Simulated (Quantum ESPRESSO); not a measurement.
A run of Quantum ESPRESSO 7.5:

The input pw.in:

```
&CONTROL
  calculation = 'vc-relax'
  prefix = 'pwscf'
  outdir = './tmp'
  pseudo_dir = './pseudo'
  tprnfor = .true.
  tstress = .true.
  disk_io = 'low'
  nstep = 40
  forc_conv_thr = 0.0004
  etot_conv_thr = 1d-05
/
&SYSTEM
  ibrav = 0
  A = 3.28097546
  nat = 2
  ntyp = 2
  ecutwfc = 88
  nbnd = 14
  input_dft = 'sla+pw+pbx+pbc+vv10'
  occupations = 'smearing'
  smearing = 'fd'
  degauss = 0.00367493
/
&ELECTRONS
  conv_thr = 4d-10
  electron_maxstep = 120
  mixing_beta = 0.5
/
&IONS
  ion_dynamics = 'bfgs'
/
&CELL
  cell_dynamics = 'bfgs'
  press = 0
  press_conv_thr = 0.3
/
ATOMIC_SPECIES
Na    22.9898 Na.upf
F     18.9984 F.upf
CELL_PARAMETERS alat
   0.0000000000    0.7071067822    0.7071067822
   0.7071067822    0.0000000000    0.7071067822
   0.7071067822    0.7071067822    0.0000000000
ATOMIC_POSITIONS alat
Na     0.0000000000    0.0000000000    0.0000000000
F      0.7071067822    0.7071067822    0.7071067822
K_POINTS automatic
10 10 10 0 0 0
```

Potentials or basis: PseudoDojo 0.4.1 SR PBE standard.

Run with:

```bash
$ OMP_NUM_THREADS=1 pw.x -in pw.in > pw.out
```

Hardware: 1 thread of Arm Neoverse V2 (shared host).

Task: Estimate the wall time of this run.

Result: Wall time 47 s on 1 thread of Arm Neoverse V2 (shared host), peak memory 0.11 GiB. Counts: scf iterations 20, k pools 1, bands 14, ion steps 2, k points 47, g dense 18883.
